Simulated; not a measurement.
**A vibration from a frozen displacement in YAu**

Computed with DFT PBEsol, scalar-relativistic, plane waves, PAW. Settings: plane waves to 420 eV, k-mesh 14×14×14 (Γ-centred), Gaussian smearing 0.15 eV. Spin–orbit coupling is left out, which matters for the heavy elements here. No spin polarisation. Energies are free energies at this smearing, counted from the undisturbed cell; pressure is positive in compression.

Zero of the scan (as given, not relaxed at this level; it stands at -0.6 GPa, and it needn't be the usual structure):

```yaml
crystal:
  lattice:
    - [3.55900, 0.00000, 0.00000]
    - [0.00000, 3.55900, 0.00000]
    - [0.00000, 0.00000, 3.55900]
  atoms:
    - { symbol: Y, position: [0.50000, 0.50000, 0.50000] }
    - { symbol: Au, position: [0.00000, 0.00000, 0.00000] }
```

Every Au atom is moved by x along the Cartesian unit vector (0.577, 0.577, 0.577); the cell and all other atoms stay fixed. The cell's volume is 45.08 Å³; the moved atoms weigh 196.967 u together and the others 88.906 u. Some rows repeat others by symmetry and weren't run.

```
  x (Å)  ΔE (meV/cell) total force on the moved atoms along the move (eV/Å) pressure (GPa)
-0.3000         117.20                                                0.8859          1.6139
-0.2625          86.96                                                0.7308          1.0789
-0.2250          62.17                                                0.5943          0.6218
-0.1875          42.19                                                0.4734          0.2380
-0.1500          26.51                                                0.3649         -0.0753
-0.1125          14.70                                                0.2660         -0.3196
-0.0750           6.47                                                0.1739         -0.4947
-0.0375           1.61                                                0.0859         -0.6002
 0.0000           0.00                                                0.0000         -0.6354
 0.0375           1.61                                               -0.0859         -0.6002
 0.0750           6.47                                               -0.1739         -0.4947
 0.1125          14.70                                               -0.2660         -0.3196
 0.1500          26.51                                               -0.3649         -0.0753
 0.1875          42.19                                               -0.4734          0.2380
 0.2250          62.17                                               -0.5943          0.6218
 0.2625          86.96                                               -0.7308          1.0789
 0.3000         117.20                                               -0.8859          1.6139
```

Q: What frequency belongs to this motion?

A: The force constant is k = −dF/dx = 2.291 eV/Å², from the parabola through x = -0.0375, 0 and 0.0375. In every cell the moved atoms swing against the rest, so the mass is μ = m₁m₂/(m₁ + m₂) = 61.256 u, and ν̃ = 521.5 cm⁻¹ × √(|k|/μ) = 101 cm⁻¹. To first order in x, and within 1 %, the force on every atom lies along the move and, within each of the two groups, in proportion to the atom's mass, so this is itself a mode at the zone centre of this cell.

Q: How far does the harmonic law reach?

A: At x = -0.300 Å, kx²/2 = 103.09 meV against the computed 117.20 meV (+13.7 %): the well stiffens in this direction at large amplitude.

Q: The pressure changes with x². What does that say about the frequency under compression?

A: With E = k(V)x²/2, k ∝ V^(−2γ) and x scaling with the cell as V^(1/3), P − P0 = −∂E/∂V = (2γ − 2/3) ΔE/V. At x = 0.0750 Å, V(P − P0) = 45.08 × 0.14069 / 160.2 eV = 39.59 meV and ΔE = 6.47 meV, so γ = 1/3 + V(P − P0)/(2ΔE) = 3.39. This is the Grüneisen parameter of the motion under uniform scaling of the cell: shrinking the cell evenly by 1 % in volume raises the frequency by about 3.39 %.

In a metal these slopes depend on the k mesh and the smearing.

Timing: 9 of the runs behind this (PBEsol single point; inputs of 2 atoms) needed 6.7 to 29 s of wall time each (median 19 s), on one thread of Arm Neoverse V1. Launch command: `dft run input.yaml --threads 1 --pin off --max-ram 2560MiB --backend cpu --events-out ev --progress --plain --runs-dir out`. The hosts were shared, and the program was a development build.
